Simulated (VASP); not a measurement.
# Zr2Cu (I4/mmm) in VASP: reference runs

How does Zr2Cu come out in PBE? The cell is run as given and disturbed.

Program: VASP 6.6.1. These are calculated values, not measurements. Logs are shortened: lines on timing, memory, paths and dates and some standing lists are left out, and cuts for length are marked.

### Step 1. The structure

The structure is tetragonal, space group I4/mmm (No. 139). The conventional cell has a = 3.222 Å, b = 3.222 Å, c = 11.178 Å, α = 90.00°, β = 90.00°, γ = 90.00°. Zr (site symmetry 4mm) is surrounded by 4 Cu at 2.85 Å and 8 Zr at 3.13 to 3.22 Å. Around Cu (site symmetry 4/mmm) lie 8 Zr at 2.85 Å and 4 Cu at 3.22 Å.

The cell comes from a database or a generator and needn't be the stable form of this composition.

### Step 2. Single point, PBE

Contents of INCAR:

```
SYSTEM = Zr2Cu
PREC = Accurate
ENCUT = 520
EDIFF = 1E-7
ISMEAR = -1
SIGMA = 0.05
LREAL = .FALSE.
LASPH = .TRUE.
NELM = 60
ALGO = Normal
ISIF = 2
LWAVE = .FALSE.
LCHARG = .FALSE.
GGA = PE
NBANDS = 24
```

Contents of KPOINTS:

```
regular mesh
0
G
  12 12 12
  0 0 0
```

Contents of POSCAR:

```
Zr2Cu
1.0
   -1.6108360691      1.6108360691      5.5890778568
    1.6108360691     -1.6108360691      5.5890778568
    1.6108360691      1.6108360691     -5.5890778568
Zr Cu
2 1
Direct
    0.6537250600      0.6537250600      0.0000000000
    0.3462749400      0.3462749400      0.0000000000
    0.0000000000      0.0000000000      0.0000000000
```

Potentials or basis: VASP PAW PBE potentials, release 64 (Zr_sv, Cu).

On the command line:

```bash
cat potpaw_PBE.64/Zr_sv/POTCAR potpaw_PBE.64/Cu/POTCAR > POTCAR
mpirun -np 1 vasp_std > vasp.out
```

OUTCAR:

```text
SYSTEM = Zr2Cu
   PREC = Accurate
   ENCUT = 520
   EDIFF = 1E-7
   ISMEAR = -1
   LREAL = .FALSE.
   LASPH = .TRUE.
   NELM = 60
   ISIF = 2
   GGA = PE

 ion  position               nearest neighbor table
   1  0.654  0.654  0.000-   3 2.85   3 2.85   3 2.85   3 2.85   2 3.13   2 3.13   2 3.13   2 3.13
                             2 3.44
   2  0.346  0.346  0.000-   3 2.85   3 2.85   3 2.85   3 2.85   1 3.13   1 3.13   1 3.13   1 3.13
                             1 3.44
   3  0.000  0.000  0.000-   1 2.85   2 2.85   1 2.85   2 2.85   1 2.85   2 2.85   2 2.85   1 2.85

  LATTYP: Found a body centered tetragonal cell.
 ALAT       =     3.2216721382
 C/A-ratio  =     3.4696751358

  Lattice vectors:

 A1 = (  -1.6108360691,   1.6108360691,   5.5890778568)
 A2 = (   1.6108360691,  -1.6108360691,   5.5890778568)
 A3 = (   1.6108360691,   1.6108360691,  -5.5890778568)

Analysis of symmetry for initial positions (statically):
=====================================================================
 Subroutine PRICEL returns:
 Original cell was already a primitive cell.

 Routine SETGRP: Setting up the symmetry group for a
 body centered tetragonal supercell.

 Subroutine GETGRP returns: Found 16 space group operations
 (whereof 16 operations were pure point group operations)
 out of a pool of 16 trial point group operations.

The static configuration has the point symmetry D_4h.

Analysis of symmetry for dynamics (positions and initial velocities):
=====================================================================
 Subroutine PRICEL returns:
 Original cell was already a primitive cell.

 Routine SETGRP: Setting up the symmetry group for a
 body centered tetragonal supercell.

 Subroutine GETGRP returns: Found 16 space group operations
 (whereof 16 operations were pure point group operations)
 out of a pool of 16 trial point group operations.

The dynamic configuration has the point symmetry D_4h.

 Subroutine INISYM returns: Found 16 space group operations
 (whereof 16 operations are pure point group operations),
 and found     1 'primitive' translations

----------------------------------------------------------------------------------------

                                     Primitive cell

  volume of cell :      58.0100

  direct lattice vectors                    reciprocal lattice vectors
    -1.610836069  1.610836069  5.589077857     0.000000000  0.310397817  0.089460196
[... 82 lines left out ...]
   ISPIN  =      1    spin polarized calculation?
   LNONCOLLINEAR =      F non collinear calculations
   LSORBIT =      F    spin-orbit coupling
   LASPH  =      T    aspherical Exc in radial PAW
   ENCUT  =  520.0 eV  38.22 Ry    6.18 a.u.  11.22 11.22 11.22*2*pi/ulx,y,z
   NELM   =     60;   NELMIN=  2; NELMDL= -5     # of ELM steps
   EDIFF  = 0.1E-06   stopping-criterion for ELM
   LREAL  =      F    real-space projection
   EDIFFG = 0.1E-05   stopping-criterion for IOM
   NSW    =      0    number of steps for IOM
   IBRION =     -1    ionic relax: 0-MD 1-quasi-New 2-CG
   NFREE  =      0    steps in history (QN), initial steepest desc. (CG)
   ISIF   =      2    stress and relaxation
   ISYM   =      2    0-nonsym 1-usesym 2-fastsym
   POTIM  = 0.5000    time-step for ionic-motion
   TEBEG  =    0.0;   TEEND  =   0.0 temperature during run
   PSTRESS=    0.0 pullay stress
   NELECT =      35.0000    total number of electrons
   NUPDOWN=      -1.0000    fix difference up-down
   EMIN   =  10.00;   EMAX   =-10.00  energy-range for DOS
   EFERMI =   0.00;   METHOD = LEGACY
   ISMEAR =    -1;   SIGMA  =   0.05  broadening in eV -4-tet -1-fermi 0-gaus
   EFERMI_NEDOS =   21; number of points for ismear=-14 and -15
   IALGO  =     38    algorithm
   IMIX   =      4    mixing-type and parameters
     AMIX     =   0.40;   BMIX     =  1.00
     AMIX_MAG =   1.60;   BMIX_MAG =  1.00
  volume/ion in A,a.u.               =      19.34       130.49
  Fermi-wavevector in a.u.,A,eV,Ry     =   1.383343  2.614139 26.036626  1.913638
  Thomas-Fermi vector in A             =   2.507950
   LORBIT       =      0    0 simple, 1 ext, 2 COOP (PROOUT), +10 PAW based schemes
   GGA     = PE    functional components
   LHFCALC =     F    Hartree Fock is set to
   AEXX    =    0.0000 exact exchange contribution
   IVDW    =     0    specifies the selected vdW correction
   LEPSILON=     F    determine dielectric tensor
   LRPA    =     F    only Hartree local field effects (RPA)
 non-spin polarized calculation
  energy-cutoff  :      520.00
  volume of cell :       58.01
 maximum number of plane-waves:      1585
 NGX is ok and might be reduce to    48
   NGX = 23   NGY = 23   NGZ = 23

 number of electron      35.0000007 magnetization

 Free energy of the ion-electron system (eV)
  ---------------------------------------------------
  ext. energy  EPLUGINS =         0.00000000
  ---------------------------------------------------
  free energy    TOTEN  =       -21.20049173 eV

  energy without entropy =      -21.18458015  energy(sigma->0) =      -21.19253594

 E-fermi :   8.8148     XC(G=0): -11.4566

 val. band max:        8.8144706117   @ k =   0.2500   0.2500   0.0000
 cond. band min:       8.8149897860   @ k =  -0.4167  -0.4167   0.1667
 fundamental gap:      0.0005191742
 Fermi energy:         8.8147527026

 k-point     1 :       0.0000    0.0000    0.0000
  band No.  band energies     occupation
      1     -40.0414      2.00000
      2     -39.9117      2.00000
      3     -18.3512      2.00000
      4     -17.8788      2.00000
      5     -17.8788      2.00000
      6     -17.7032      2.00000
[... 637 lines left out ...]
     23      12.5228      0.00000
     24      13.2305      0.00000

 [... further k-points ...]
[... 5 lines left out ...]
  --------------------------------------------------------------------------------------
  -------------------------------------------------------------------------------------
  Total        0.3370542      0.3370542      0.3192578      0.0000000     -0.0000000      0.0000000
  in kB        9.3090948      9.3090948      8.8175768      0.0000000     -0.0000000      0.0000000
  external PRESSURE =       9.1452554 kB  Pullay stress =       0.0000000 kB

 VOLUME and BASIS-vectors are now :
 -----------------------------------------------------------------------------
  energy-cutoff  :      520.00
  volume of cell :       58.01
      direct lattice vectors                 reciprocal lattice vectors
    -1.610836069  1.610836069  5.589077857     0.000000000  0.310397817  0.089460196
     1.610836069 -1.610836069  5.589077857     0.310397817  0.000000000  0.089460196
     1.610836069  1.610836069 -5.589077857     0.310397817  0.310397817  0.000000000

 POSITION                                       TOTAL-FORCE (eV/Angst)
 -----------------------------------------------------------------------------------
      0.00000      0.00000      7.30744        -0.000000     -0.000000      0.079814
      0.00000      0.00000      3.87072         0.000000      0.000000     -0.079814
      0.00000      0.00000      0.00000         0.000000      0.000000     -0.000000
 -----------------------------------------------------------------------------------
    total drift:                               -0.000000      0.000000     -0.000000

  FREE ENERGIE OF THE ION-ELECTRON SYSTEM (eV)
  ---------------------------------------------------
  free  energy   TOTEN  =       -21.2004917307 eV

  energy  without entropy=      -21.1845801500  energy(sigma->0) =      -21.19253594
```

OSZICAR:

```text
N       E                     dE             d eps       ncg     rms          rms(c)
DAV:   1     0.365590856195E+03    0.36559E+03   -0.17326E+04  7928   0.172E+03
DAV:   2     0.845359929683E+01   -0.35714E+03   -0.34487E+03  8920   0.451E+02
DAV:   3    -0.209926032163E+02   -0.29446E+02   -0.28255E+02 13240   0.118E+02
DAV:   4    -0.236068738479E+02   -0.26143E+01   -0.26041E+01 11408   0.252E+01
DAV:   5    -0.237282186550E+02   -0.12134E+00   -0.12131E+00 12040   0.526E+00    0.216E+01
DAV:   6    -0.271577812892E+02   -0.34296E+01   -0.66641E+01  9080   0.183E+02    0.141E+01
DAV:   7    -0.214255920275E+02    0.57322E+01   -0.18972E+01 11224   0.526E+01    0.497E+00
DAV:   8    -0.220488409367E+02   -0.62325E+00   -0.66034E+00 11080   0.445E+01    0.927E+00
DAV:   9    -0.212404578375E+02    0.80838E+00   -0.53601E+00 11488   0.498E+01    0.211E+00
DAV:  10    -0.212055263334E+02    0.34932E-01   -0.52864E-01 10216   0.123E+01    0.113E+00
DAV:  11    -0.212070164975E+02   -0.14902E-02   -0.81954E-02 10208   0.474E+00    0.601E-01
DAV:  12    -0.212012637841E+02    0.57527E-02   -0.12379E-02 13224   0.206E+00    0.236E-01
DAV:  13    -0.212010360283E+02    0.22776E-03   -0.10384E-03 10592   0.291E-01    0.182E-01
DAV:  14    -0.212004864944E+02    0.54953E-03   -0.14171E-03 12248   0.802E-01    0.193E-02
DAV:  15    -0.212004934338E+02   -0.69394E-05   -0.11644E-04 10128   0.556E-02    0.147E-02
DAV:  16    -0.212004917483E+02    0.16855E-05   -0.16289E-05 10640   0.755E-02    0.461E-03
DAV:  17    -0.212004917256E+02    0.22731E-07   -0.15779E-06  8904   0.144E-02    0.260E-03
DAV:  18    -0.212004917307E+02   -0.51095E-08   -0.22271E-07  7208   0.944E-03
   1 F= -.21200492E+02 E0= -.21192536E+02  d E =-.159116E-01
```

Wall time 6.6 min (1 thread of Intel Xeon 6975P-C (Granite Rapids), shared host); peak memory 0.47 GiB.

What came out:

| Quantity | Value |
| --- | --- |
| Free energy | -21.2005 eV |
| Pressure | 0.9 GPa |
| Largest force | 0.080 eV/Å |
| Band gap on the k mesh | none (metal or under the smearing width) |

Forces in eV/Å, atoms in the order of the input:
```
Zr   0.000  0.000  0.080
Zr   0.000  0.000 -0.080
Cu   0.000  0.000  0.000
```

[end of part 1 of 2]
